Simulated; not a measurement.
# Sr: strain energy, fitted

Sr, P6_3/mmc, a = 4.263 Å, c = 13.977 Å. This isn't the element's structure at ambient conditions. The program: PBE, PAW, 420 eV, Γ-centred 12×12×4 mesh on 4 atoms, Gaussian smearing 0.10 eV; no spin polarisation. Series: shear of c along a, cell held, atoms relaxed; x is the strain in per cent (engineering shear). y is the free energy over the unstrained cell, V0 = 54.985 Å³/atom. Symmetry makes y even in x.

```
x (%) y (meV/atom)
  0.0          0.00
  2.0          0.39
  4.0          1.55
  6.0          3.29
  8.0          5.61
 12.0             ?
```

Q: Fit y = c2 x² + c4 x⁴ to the other rows, turn c2 into a modulus, and predict the missing energy.

A: Least squares on the rows shown. y = 0.09766 x² − 0.0001576 x⁴. In eV per unit strain² c2 is 0.9766; this is the shear stiffness (E = ½ C V0 γ²): 2 × 0.9766 × 160.2 / (54.985) = 5.7 GPa. With a term in x⁶ added, the coefficient of x² becomes 0.1020, 4 % more, which shows how far this figure hangs on the form. At x = 12.0 the fit asked for gives 10.80 meV/atom. The run gave 11.51 meV/atom, so the fit is 0.71 meV/atom too low, 6.2 % of the span of the series, against an rms of 0.02 meV/atom on the fitted rows. The row lies outside the fitted range. With a term in x⁶ added, a fit to the same known rows predicts 14.13 meV/atom, which misses by about as much or more on the other side: the known rows don't fix the higher terms.

Wall times with 4 atoms in the input, where recorded: PBE single point, 12 s; PBE relaxation (5 runs), 64 s to 2.4 min each. They ran on one thread of Arm Neoverse V1. Launch command: `dft run input.yaml --threads 1 --pin off --max-ram 2560MiB --backend cpu --events-out ev --progress --plain --runs-dir out`. The times give a sense of scale, and aren't a controlled comparison. The hosts were shared, so the times are rough. The program was a development build.
